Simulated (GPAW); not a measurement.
Crystal: FeCu.

```
Cu Fe
1.0
     1.43827   -1.98793    0.00000
     1.43827    1.98793    0.00000
     0.00000    0.00000    4.13814
Cu Fe
1 1
Direct
  0.50000 0.50000 0.50000
  0.00000 0.00000 0.00000
```

The cell comes from a database or a generator and needn't be the stable form of this composition.

Base run:

* Program: GPAW 26.7.0
* Functional: LDA
* Potentials or basis: the program's PAW data sets (release 1.2.1) made for this functional
* Cutoff: 600 eV
* Basis: pw
* k mesh: 9 × 9 × 5
* Occupations: fermi-dirac, width 0.05 eV
* Spin: no spin polarisation

Its results: band gap on the k mesh none (metal or under the smearing width); pressure -23.1 GPa.

Task: The run is repeated on the same cell with these changes: spin from no spin polarisation to collinear spin, ferromagnetic start. What comes out?

Result: Band gap on the k mesh none (metal or under the smearing width); pressure -14.7 GPa; net moment 2.40 μB per cell; site moments Cu +0.07; Fe +2.31 μB.

Caveats: with these Cu and Au data sets, volumes or pressures lay over 1.5 % or 2 GPa off other programs in two to four cells of ten.

Time and hardware: of two timed runs behind this (LDA single point; inputs of 2 atoms), the shorter needed 31 s of wall time and the longer 58 s, on one thread of Arm Neoverse V2. The hosts were shared, so the times are rough.
